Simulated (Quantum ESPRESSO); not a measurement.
# NaMgF3 (Pm-3m) in Quantum ESPRESSO: reference runs

How does NaMgF3 come out in PBE? The cell is run as given and disturbed.

Everything below comes from runs of Quantum ESPRESSO 7.5. Logs are shortened: lines on timing, memory, paths and dates and some standing lists are left out, and cuts for length are marked.

## (1) The crystal as given

It takes space group Pm-3m (No. 221, cubic). Conventional cell: a = 3.951 Å, b = 3.951 Å, c = 3.951 Å, α = 90.00°, β = 90.00°, γ = 90.00°. Mg (site symmetry m-3m) has 6 F at 1.98 Å as nearest neighbours. Na (site symmetry m-3m) is surrounded by 12 F at 2.79 Å. F (site symmetry 4/mmm) has 2 Mg at 1.98 Å as nearest neighbours.

The cell comes from a database or a generator and needn't be the stable form of this composition.

## (2) Single point, PBE

The input, pw.in:

```
&CONTROL
  calculation = 'scf'
  prefix = 'pwscf'
  outdir = './tmp'
  pseudo_dir = './pseudo'
  tprnfor = .true.
  tstress = .true.
  disk_io = 'low'
/
&SYSTEM
  ibrav = 0
  nat = 5
  ntyp = 3
  ecutwfc = 55
  ecutrho = 440
  nbnd = 24
  occupations = 'smearing'
  smearing = 'fd'
  degauss = 0.00367493
/
&ELECTRONS
  conv_thr = 1d-09
  electron_maxstep = 120
  mixing_beta = 0.5
/
ATOMIC_SPECIES
Mg    24.3050 Mg.pbe-n-kjpaw_psl.0.3.0.UPF
Na    22.9898 na_pbe_v1.5.uspp.F.UPF
F     18.9984 f_pbe_v1.4.uspp.F.UPF
CELL_PARAMETERS angstrom
   3.9508390000    0.0000000000    0.0000000000
   0.0000000000    3.9508390000    0.0000000000
   0.0000000000    0.0000000000    3.9508390000
ATOMIC_POSITIONS crystal
Mg     0.5000000000    0.5000000000    0.5000000000
Na     0.0000000000    0.0000000000    0.0000000000
F      0.0000000000    0.5000000000    0.5000000000
F      0.5000000000    0.0000000000    0.5000000000
F      0.5000000000    0.5000000000    0.0000000000
K_POINTS automatic
7 7 7 0 0 0
```

The input, pp_density.in:

```
&INPUTPP
  prefix = 'pwscf'
  outdir = './tmp'
  filplot = 'density.dat'
  plot_num = 0
/
&PLOT
  nfile = 1
  filepp(1) = 'density.dat'
  iflag = 3
  output_format = 6
  fileout = 'density.cube'
/
```

The input, pp_potential.in:

```
&INPUTPP
  prefix = 'pwscf'
  outdir = './tmp'
  filplot = 'potential.dat'
  plot_num = 11
/
&PLOT
  nfile = 1
  filepp(1) = 'potential.dat'
  iflag = 3
  output_format = 6
  fileout = 'potential.cube'
/
```

Potentials or basis: SSSP 1.3 efficiency PBE.

Launch:

```bash
$ OMP_NUM_THREADS=1 pw.x -in pw.in > pw.out
$ OMP_NUM_THREADS=1 pp.x -in pp_density.in > pp_density.out
$ OMP_NUM_THREADS=1 pp.x -in pp_potential.in > pp_potential.out
```

pw.out:

```text
This program is part of the open-source Quantum ESPRESSO suite
     for quantum simulation of materials; please cite
         "P. Giannozzi et al., J. Phys.:Condens. Matter 21 395502 (2009);
         "P. Giannozzi et al., J. Phys.:Condens. Matter 29 465901 (2017);
         "P. Giannozzi et al., J. Chem. Phys. 152 154105 (2020);
     in publications or presentations arising from this work. More details at

     file Mg.pbe-n-kjpaw_psl.0.3.0.UPF: wavefunction(s)  3S renormalized
     Message from routine setup:
     using ibrav=0 with symmetry is DISCOURAGED, use correct ibrav instead

     G-vector sticks info
     --------------------
     sticks:   dense  smooth     PW     G-vecs:    dense   smooth      PW
     Sum        1941     973    293                64973    22983    3743

     Using Slab Decomposition

     bravais-lattice index     =            0
     lattice parameter (alat)  =       7.4660  a.u.
     unit-cell volume          =     416.1641 (a.u.)^3
     number of atoms/cell      =            5
     number of atomic types    =            3
     number of electrons       =        32.00
     number of Kohn-Sham states=           24
     kinetic-energy cutoff     =      55.0000  Ry
     charge density cutoff     =     440.0000  Ry
     scf convergence threshold =      1.0E-09
     mixing beta               =       0.5000
     number of iterations used =            8  plain     mixing
     Exchange-correlation=  SLA  PW   PBX  PBC
                           (   1   4   3   4   0   0   0)

     celldm(1)=   7.466004  celldm(2)=   0.000000  celldm(3)=   0.000000
     celldm(4)=   0.000000  celldm(5)=   0.000000  celldm(6)=   0.000000

     crystal axes: (cart. coord. in units of alat)
               a(1) = (   1.000000   0.000000   0.000000 )
               a(2) = (   0.000000   1.000000   0.000000 )
               a(3) = (   0.000000   0.000000   1.000000 )

     reciprocal axes: (cart. coord. in units 2 pi/alat)
               b(1) = (  1.000000  0.000000  0.000000 )
               b(2) = (  0.000000  1.000000  0.000000 )
               b(3) = (  0.000000  0.000000  1.000000 )

     PseudoPot. # 1 for Mg read from file:
     Mg.pbe-n-kjpaw_psl.0.3.0.UPF
     Pseudo is Projector augmented-wave + core cor, Zval =  2.0
     Generated using "atomic" code by A. Dal Corso  v.5.0.99 svn rev. 10869
     Shape of augmentation charge: PSQ
     Using radial grid of 1129 points,  4 beta functions with:
                l(1) =   0
                l(2) =   0
                l(3) =   1
                l(4) =   1
     Q(r) pseudized with 0 coefficients

     PseudoPot. # 2 for Na read from file:
     na_pbe_v1.5.uspp.F.UPF
     Pseudo is Ultrasoft, Zval =  9.0
     Generated by new atomic code, or converted to UPF format
     Using radial grid of  819 points,  5 beta functions with:
                l(1) =   0
                l(2) =   0
                l(3) =   1
                l(4) =   1
                l(5) =   2
     Q(r) pseudized with  8 coefficients,  rinner =    1.250   1.250   1.250
                                                       1.250   1.250

     PseudoPot. # 3 for F  read from file:
     f_pbe_v1.4.uspp.F.UPF
     Pseudo is Ultrasoft, Zval =  7.0
     Generated by new atomic code, or converted to UPF format
     Using radial grid of  799 points,  4 beta functions with:
                l(1) =   0
                l(2) =   0
                l(3) =   1
                l(4) =   1
     Q(r) pseudized with  8 coefficients,  rinner =    0.950   0.950   0.950

     atomic species   valence    mass     pseudopotential
     Mg                2.00    24.30500     Mg( 1.00)
     Na                9.00    22.98980     Na( 1.00)
     F                 7.00    18.99840     F ( 1.00)

     48 Sym. Ops., with inversion, found

   Cartesian axes

     site n.     atom                  positions (alat units)
         1        Mg     tau(   1) = (   0.5000000   0.5000000   0.5000000  )
         2        Na     tau(   2) = (   0.0000000   0.0000000   0.0000000  )
         3        F      tau(   3) = (   0.0000000   0.5000000   0.5000000  )
         4        F      tau(   4) = (   0.5000000   0.0000000   0.5000000  )
         5        F      tau(   5) = (   0.5000000   0.5000000   0.0000000  )

     number of k points=    20  Fermi-Dirac smearing, width (Ry)=  0.0037
                       cart. coord. in units 2pi/alat
        k(    1) = (   0.0000000   0.0000000   0.0000000), wk =   0.0058309
        k(    2) = (   0.0000000   0.0000000   0.1428571), wk =   0.0349854
        k(    3) = (   0.0000000   0.0000000   0.2857143), wk =   0.0349854
        k(    4) = (   0.0000000   0.0000000   0.4285714), wk =   0.0349854
        k(    5) = (   0.0000000   0.1428571   0.1428571), wk =   0.0699708
        k(    6) = (   0.0000000   0.1428571   0.2857143), wk =   0.1399417
[... 12 lines left out ...]
        k(   19) = (   0.2857143   0.4285714   0.4285714), wk =   0.1399417
        k(   20) = (   0.4285714   0.4285714   0.4285714), wk =   0.0466472

     Dense  grid:    64973 G-vectors     FFT dimensions: (  50,  50,  50)

     Smooth grid:    22983 G-vectors     FFT dimensions: (  36,  36,  36)

     Initial potential from superposition of free atoms

     starting charge      31.9928, renormalised to      32.0000
     Starting wfcs are   21 randomized atomic wfcs +    3 random wfcs

     Self-consistent Calculation

     iteration #  1     ecut=    55.00 Ry     beta= 0.50
     Davidson diagonalization with overlap
     ethr =  1.00E-02,  avg # of iterations =  5.0

     total energy              =    -275.36131748 Ry
     estimated scf accuracy    <       0.52686074 Ry

     iteration #  2     ecut=    55.00 Ry     beta= 0.50
     Davidson diagonalization with overlap
     ethr =  1.65E-03,  avg # of iterations =  2.0
[... 36 lines left out ...]
     total energy              =    -275.51464872 Ry
     estimated scf accuracy    <       0.00000003 Ry

     iteration #  8     ecut=    55.00 Ry     beta= 0.50
     Davidson diagonalization with overlap
     ethr =  1.04E-10,  avg # of iterations =  3.2

     End of self-consistent calculation

          k = 0.0000 0.0000 0.0000 (  2897 PWs)   bands (ev):

   -47.7193 -19.6246 -19.6246 -19.6246 -19.6101 -18.8454 -18.8454  -1.9607
    -1.9607  -1.9607   0.0273   0.0273   0.0273   0.2226   0.2226   0.2226
     6.5860  13.8778  14.1883  14.1883  16.0232  16.0232  16.0232  16.9222

          k = 0.0000 0.0000 0.1429 (  2873 PWs)   bands (ev):

   -47.7193 -19.6894 -19.6244 -19.6244 -19.5150 -18.8687 -18.8439  -1.9295
    -1.9099  -1.9099  -0.0173  -0.0173  -0.0101   0.0155   0.1929   0.1929
     6.9277  13.2696  14.1867  14.4301  15.8843  15.8843  17.0244  17.0258
[... 103 lines left out ...]
          k = 0.4286 0.4286 0.4286 (  2887 PWs)   bands (ev):

   -47.7186 -19.6413 -19.6347 -19.6347 -19.0573 -19.0254 -19.0254  -3.2055
    -1.5147  -1.4763  -1.4763  -0.5209  -0.5209   0.6010   0.6010   0.6283
    10.9281  12.6833  13.2452  13.2452  14.2335  14.2335  14.6214  16.4489

     the Fermi energy is     3.8107 ev

!    total energy              =    -275.51464878 Ry
     estimated scf accuracy    <          9.1E-10 Ry
     smearing contrib. (-TS)   =       0.00000000 Ry
     internal energy E=F+TS    =    -275.51464878 Ry

     The total energy is F=E-TS. E is the sum of the following terms:
     one-electron contribution =    -140.38584093 Ry
     hartree contribution      =      86.16483087 Ry
     xc contribution           =     -44.46557201 Ry
     ewald contribution        =    -145.54446269 Ry
     one-center paw contrib.   =     -31.28360401 Ry

     convergence has been achieved in   8 iterations

     Forces acting on atoms (cartesian axes, Ry/au):

     atom    1 type  1   force =     0.00000000    0.00000000    0.00000000
     atom    2 type  2   force =     0.00000000    0.00000000    0.00000000
     atom    3 type  3   force =     0.00000000    0.00000000    0.00000000
     atom    4 type  3   force =     0.00000000    0.00000000    0.00000000
     atom    5 type  3   force =     0.00000000    0.00000000    0.00000000

     Total force =     0.000000     Total SCF correction =     0.000000

     Computing stress (Cartesian axis) and pressure

          total   stress  (Ry/bohr**3)                   (kbar)     P=        1.07
   0.00000727   0.00000000   0.00000000            1.07        0.00        0.00
   0.00000000   0.00000727   0.00000000            0.00        1.07        0.00
   0.00000000   0.00000000   0.00000727            0.00        0.00        1.07

=------------------------------------------------------------------------------=
   JOB DONE.
=------------------------------------------------------------------------------=
```

pp_density.out:

```text
This program is part of the open-source Quantum ESPRESSO suite
     for quantum simulation of materials; please cite
         "P. Giannozzi et al., J. Phys.:Condens. Matter 21 395502 (2009);
         "P. Giannozzi et al., J. Phys.:Condens. Matter 29 465901 (2017);
         "P. Giannozzi et al., J. Chem. Phys. 152 154105 (2020);
     in publications or presentations arising from this work. More details at

     file Mg.pbe-n-kjpaw_psl.0.3.0.UPF: wavefunction(s)  3S renormalized

     IMPORTANT: XC functional enforced from input :
     Exchange-correlation= PBE
                           (   1   4   3   4   0   0   0)
     Any further DFT definition will be discarded
     Please, verify this is what you really want

     G-vector sticks info
     --------------------
     sticks:   dense  smooth     PW     G-vecs:    dense   smooth      PW
     Sum        1941     973    293                64973    22983    3743

     Using Slab Decomposition

     Calling punch_plot, plot_num =   0
     Writing data to file  density.dat
     Reading data from file  density.dat

     Writing data to be plotted to file density.cube
     Plot Type: 3D                     Output format: Gaussian cube

=------------------------------------------------------------------------------=
   JOB DONE.
=------------------------------------------------------------------------------=
```

pp_potential.out:

```text
This program is part of the open-source Quantum ESPRESSO suite
     for quantum simulation of materials; please cite
         "P. Giannozzi et al., J. Phys.:Condens. Matter 21 395502 (2009);
         "P. Giannozzi et al., J. Phys.:Condens. Matter 29 465901 (2017);
         "P. Giannozzi et al., J. Chem. Phys. 152 154105 (2020);
     in publications or presentations arising from this work. More details at

     file Mg.pbe-n-kjpaw_psl.0.3.0.UPF: wavefunction(s)  3S renormalized

     IMPORTANT: XC functional enforced from input :
     Exchange-correlation= PBE
                           (   1   4   3   4   0   0   0)
     Any further DFT definition will be discarded
     Please, verify this is what you really want

     G-vector sticks info
     --------------------
     sticks:   dense  smooth     PW     G-vecs:    dense   smooth      PW
     Sum        1941     973    293                64973    22983    3743

     Using Slab Decomposition

     Calling punch_plot, plot_num =  11
     Writing data to file  potential.dat
     Reading data from file  potential.dat

     Writing data to be plotted to file potential.cube
     Plot Type: 3D                     Output format: Gaussian cube

=------------------------------------------------------------------------------=
   JOB DONE.
=------------------------------------------------------------------------------=
```

Wall time 24 s (1 thread of Arm Neoverse V1, shared host); peak memory 0.2 GiB.

What came out:

```
Free energy            : -3748.5678 eV
Pressure               : 0.1 GPa
Band gap on the k mesh : 5.96 eV, indirect (least direct gap 6.36 eV)
```

Levels at points of the mesh, in eV from the valence-band top:
```csv
k point,band 14,band 15,band 16,band 17,band 18,band 19
"(0.00, 0.00, 0.00)",-0.41,-0.41,-0.41,5.96,13.25,13.56
```

Caveat: an odd mesh through Γ misses points on the zone boundary, where band edges often lie.

(Part 1 of 2 ends here.)
